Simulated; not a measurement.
A crystal relaxed with r2SCAN has space group C2/c (No. 15) and a = 7.042 Å, b = 4.450 Å, c = 7.723 Å, β = 107.2°.

```
atom  site       x       y       z
  Sr    4e  0.0000  0.8208  0.7500
  Xx    8f  0.7783  0.3540  0.5563
```

r2SCAN gives an indirect gap of 2.53 eV, from Γ–C (0.58 of the way from Γ) to Y₂; the least direct gap is 2.85 eV at Y₂. With HSE06 the valence top lies at Γ–C (0.58 of the way from Γ) and the conduction bottom at Y₂, 3.48 eV higher; the smallest vertical gap, at Y₂, is 3.82 eV. With PBE the valence top lies at Γ–C (0.60 of the way from Γ) and the conduction bottom at Y₂, 2.20 eV higher; the smallest vertical gap, at Y₂, is 2.50 eV. Meshes: r2SCAN 8×8×4, HSE06 4×4×2, PBE 8×8×4. r2SCAN's ε∞ is 3.2, 3.5 and 3.4 along x, y and z.

Q: Which element is Xx?
A. Sn
B. Pb
C. C
D. Ge

A: C. Xx is C: SrC2 (C2/c) from a database of computed structures. Sr has 8 C at 2.76–2.99 Å; C has 1 C at 1.25 Å and 4 Sr at 2.76–2.99 Å.

Spin-unpolarised throughout; all numbers are computed.

The runs are scalar-relativistic, without spin-orbit coupling.

Where an edge lies off the special points, it is a point of the mesh or the k point where a search put PBE's edge or least direct gap, reused for the other functionals, whose own edges may lie a little apart; PBE's own value is read along its path and can be a few hundredths of an eV high.

The meshes of the hybrids are coarse, so their gaps aren't converged to the digits shown.

Run times: 8 timed runs behind this (inputs of 6 atoms) took 4.5 s to 2 min of wall time each (median 28 s), on 4 threads of Arm Neoverse V1. Among them: PBE band structure, 5.8 s; r2SCAN single point, 11 s; PBE relaxation, 19 s; HSE06 single point, 38 s; r2SCAN relaxation, 52 s. The times give a sense of scale, and aren't a controlled comparison. The hosts were shared, and the program was a development build.
